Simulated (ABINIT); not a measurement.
Here is an ABINIT 10.8.3 (patched build) calculation.

Contents of run.abi:

```
# Datasets: ground state, then fixed potential
ndtset 2

# Pseudopotentials
pp_dirpath "./"
pseudos "Se.GGA_PBE-JTH.xml, Mg.GGA_PBE-JTH.xml"

# Structure
acell 5.6869706243 5.6869706243 7.9207643595 Angstrom
rprim
     0.9531380340    -0.3025357635     0.0000000000
     0.9531380340     0.3025357635     0.0000000000
    -0.3018000399     0.0000000000     0.9533712477
ntypat 2
znucl 34 12
natom 6
typat 1 2 2 2 2 2
xred
     0.5832330000     0.5832330000     0.7035260000
     0.2795880000     0.2795880000     0.6729880000
     0.9501300000     0.9501300000     0.4543990000
     0.6568750000     0.6568750000     0.2916700000
     0.3396450000     0.3396450000     0.1046700000
     0.0238620000     0.0238620000     0.9394140000
chkprim 0
chksymtnons 0
tolsym 1.0e-6

# Plane-wave basis
ecut 19.0
pawecutdg 38.0
pawxcdev 0

# Exchange and correlation
ixc -116133

# Bands and occupations
occopt 3
tsmear 0.05 eV

# SCF cycle
nstep 100

# Output
iomode 3
prtwf 0
prteig 0
prtebands 0
prtden1 1

# Dataset 1
kptopt1 1
ngkpt1 8 8 4
nshiftk1 1
shiftk1 0.0 0.0 0.0
nband1 34
tolvrs1 1.0e-9

# Dataset 2: bands along G-Y-L-I
iscf2 -2
getden2 1
nband2 40
nbdbuf2 4
tolwfr2 1.0e-11
kptopt2 -3
ndivsm2 6
prteig2 1
prtvol2 -3
kptbounds2
     0.0000000000     0.0000000000     0.0000000000
     0.5000000000     0.5000000000    -1.0000000000
     0.5000000000     0.5000000000    -0.5000000000
     0.7337352516     0.2662647484    -0.5000000000
```

Potentials or basis: JTH PAW PBE v2.0.

Command:

```bash
$ mpirun --bind-to none -np 4 abinit run.abi > log 2>&1
```

(1) Predict the pressure.

(2) What does it give for the largest force?

## Answers

(1) -1.3 GPa.

(2) 0.114 eV/Å.

Caveat: the PAW data sets were made with another functional, which shifts forces and pressure a little.

Timing: the PBEsol band structure behind this (6 atoms in its input) took 91 s (wall time) on 4 MPI ranks of AMD EPYC 9R45 (Zen 5). The host was shared with other jobs, which can slow a run.
